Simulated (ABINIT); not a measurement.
The system is InHg.

```xyz
2
Lattice="1.7960 1.0369 4.3573 -1.7960 1.0369 4.3573 0.0000 -2.0738 4.3573" Properties=species:S:1:pos:R:3 pbc="T T T"
Hg    0.0000    0.0000    0.0000
In    0.0000    0.0000    6.5360
```

- Program: ABINIT 10.8.3 (patched build)
- Task: single point
- Functional: PBE
- Potentials or basis: JTH PAW PBE v2.0
- Cutoff: 599 eV
- k mesh: 9 × 9 × 9
- Occupations: fermi-dirac, width 0.05 eV
- Spin: no spin polarisation

On this cell: pressure 4.4 GPa; largest force under 0.003 eV/Å; band gap on the k mesh none (metal or under the smearing width).

The same run follows on a disturbed copy (atoms moved at random, drawn with an rms of 0.05 Å):

```
Hg In
1.0
     1.79600    1.03692    4.35733
    -1.79600    1.03692    4.35733
     0.00000   -2.07384    4.35733
Hg In
1 1
Direct
  0.01401 0.99673 0.98986
  0.50145 0.49550 0.49316
```

Problem. What changes?

Solution. The energy (extrapolated to zero smearing) moves by +3.0 meV/atom; pressure 4.5 GPa; largest force 0.236 eV/Å; band gap on the k mesh none (metal or under the smearing width).

Forces on the atoms (eV/Å):
```
Hg  -0.025 -0.026 -0.233
In   0.025  0.026  0.233
```

Stress tensor (GPa, compression positive):
```
 3.86 -0.03  0.02
-0.03  3.93  0.04
 0.02  0.04  5.68
```

Cost: of two timed runs behind this (PBE single point; inputs of 2 atoms), the shorter needed 4.5 min of wall time and the longer 17 min, on one thread of Arm Neoverse V1. Launch command: `abinit run.abi > log 2>&1`. The hosts were shared, so the times are rough.
